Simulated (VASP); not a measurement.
Crystal: MgPd.

```
CELL_PARAMETERS angstrom
3.16000 0.00000 0.00000
0.00000 3.16000 0.00000
0.00000 0.00000 3.16000
ATOMIC_POSITIONS crystal
Mg 0.00000 0.00000 0.00000
Pd 0.50000 0.50000 0.50000
```

```yaml
Program: VASP 6.6.1
Task: relaxation of cell and atoms
Functional: PBE
Potentials_or_basis: VASP PAW PBE potentials, release 64 (Mg, Pd)
Cutoff: 600 eV
k_mesh: 14 × 14 × 14
Occupations: gaussian, width 0.1 eV
Spin: no spin polarisation
```

At the start: pressure 2.2 GPa; volume 15.78 Å³/atom.

Problem. How do energy, volume and symmetry change on relaxing?

Solution. Over 3 steps the energy falls by 2.5 meV/atom and the volume is 16.13 Å³/atom (+2.3 %); space group Pm-3m (No. 221, to 0.05 Å).

The path:
| step | energy change (eV) | largest force (eV/Å) | pressure (GPa) | volume (Å³) |
| --- | --- | --- | --- | --- |
| 1 | 0.0000 | 0.0000 | 2.25 | 31.55 |
| 2 | -0.0041 | 0.0000 | -0.87 | 32.58 |
| 3 | -0.0049 | 0.0000 | 0.01 | 32.27 |

Final structure:
```
CELL_PARAMETERS angstrom
3.18369 0.00000 0.00000
0.00000 3.18369 0.00000
0.00000 0.00000 3.18369
ATOMIC_POSITIONS crystal
Mg 0.00000 0.00000 0.00000
Pd 0.50000 0.50000 0.50000
```

Cost: the PBE cell relaxation behind this (2 atoms in its input) needed 60 s on one MPI rank of AMD EPYC 7R43 (Zen 3). Command: `mpirun -np 1 vasp_std > vasp.out`. The host was shared with other jobs.
